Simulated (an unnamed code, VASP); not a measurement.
**NiO2: VASP beside the unnamed code**

```
Ni O
1.0
     2.79878    0.00000    0.00000
    -1.39939    2.42382    0.00000
     0.00000    0.00000    4.61827
Ni O
1 2
Direct
  0.00000 0.00000 0.50000
  0.33333 0.66667 0.29396
  0.66667 0.33333 0.70604
```

The cell comes from a database or a generator and needn't be the stable form of this composition.

Alike in both runs: task relaxation of cell and atoms; functional PBE; k mesh 8 × 8 × 5; occupations fermi-dirac, width 0.05 eV; collinear spin, ferromagnetic start.

|  | VASP | unnamed code |
| --- | --- | --- |
| version | VASP 6.6.1 | unnamed code |
| potentials or method | VASP PAW PBE potentials, release 64 (Ni, O) | unnamed-code PAW |
| plane-wave cutoff (eV) | 600 | 420 |
| valence electrons in the cell | 22 | 30 |

|  | VASP | unnamed code | unnamed code less VASP |
| --- | --- | --- | --- |
| gap on the k mesh at the Fermi level, each at its own relaxed structure (eV) | 1.06 | 1.16 | +0.101 |
| net moment per atom (μB) | 0.00 | 0.00 | 0.000 |
| relaxed volume (Å³/atom) | 11.41 | 12.24 | +0.836 |
| relaxed cell length with the largest relative difference (Å) | 4.956 | 5.330 | +0.3732 |
| energy change over the relaxation (meV/atom) | -5 | -8 | -2.5 |

One of these differences is far larger than is usual between the two programs; its cause wasn't traced. The two sets of potentials don't hold the same shells in valence.

Caveats: an odd mesh through Γ misses points on the zone boundary, where band edges often lie (VASP); the volume moved by over 15 % (unnamed code); odd divisions of the mesh miss points on the zone boundary, where band edges often lie, so the gap on the mesh can be too wide (unnamed code); the plane-wave basis is chosen anew once the cell has moved, so the energies of steps on either side of that aren't comparable (unnamed code); the pressure holds a Pulay correction of +0.8 GPa for the finite cutoff (unnamed code); the starting moments weren't kept (unnamed code). PBE gaps usually lie below the measured ones, often by a third to a half.

Cost of the runs:

- unnamed code: 74 s of wall time on 2 threads of an Arm Neoverse V1, started by `dft run input.yaml --threads 2 --pin off --max-ram 5632MiB --backend cpu --events-out ev --progress --plain --runs-dir out`.

Each time is that of a single run on a host shared with other jobs, which can slow it. The unnamed code's time covers its whole relaxation, of 29 steps. The unnamed code was a development build. These times show the scale of the cost.
